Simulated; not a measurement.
# Li2S under changes of volume

One of the cells (15.344 Å³/atom); the others are scaled copies at fixed shape and fractional positions:

```xyz
3
Lattice="0.0000 2.8445 2.8445 2.8445 0.0000 2.8445 2.8445 2.8445 0.0000" Properties=species:S:1:pos:R:3 pbc="T T T"
S     0.0000    0.0000    0.0000
Li    4.2668    4.2668    4.2668
Li    1.4223    1.4223    1.4223
```

| Property | Result |
| --- | --- |
| Program | unnamed code |
| Functional | r2SCAN |
| Potentials or basis | all-electron LAPW, scalar-relativistic |
| Cutoff | 152 eV (chosen from the basis error) |
| Basis error allowed | 0.002 eV/atom |
| k mesh | 8 × 8 × 8 |
| Occupations | fermi-dirac, width 0.05 eV |
| Spin | no spin polarisation |

```csv
volume (Å³/atom),energy over the lowest point (meV/atom),pressure (GPa),gap on the mesh (eV)
14.423,8.41,3.0,3.83
14.730,3.72,1.9,3.85
15.037,0.91,0.9,3.86
15.344,0.00,0.0,3.88
15.650,0.72,-0.8,3.89
15.957,?,?,?
16.264,6.47,-2.2,3.91
```

What does the run at 15.957 Å³/atom give?

Energy over the lowest point 2.92 meV/atom; pressure -1.5 GPa; gap on the mesh 3.90 eV.

Worked out: A Birch-Murnaghan fit of order 3 (a polynomial in V^(-2/3)) to the other rows has its minimum at 15.36 Å³/atom with B0 = V·E''(V) = 43 GPa and B' = 3.7. It gives 2.91 meV/atom at 15.957 Å³/atom, against the run's 2.92, and -dE/dV = -1.5 GPa, against -1.5. A straight line through the other rows of the gap, of slope 0.665 eV per unit of ln V, gives 3.90 eV, against the run's 3.90.

Energies are extrapolated to zero smearing.

A mesh can miss the band edges.

Cost: 7 timed runs behind this (r2SCAN single point; inputs of 3 atoms) needed 1.4 to 1.7 s of wall time each (median 1.5 s), on 2 threads of AMD EPYC 7R13 (Zen 3). Launch command: `dft run input.yaml --threads 2 --pin off --max-ram 6144MiB --backend cpu --events-out ev --progress --plain --runs-dir out`. The hosts were shared, so the times are rough. The program was a development build.
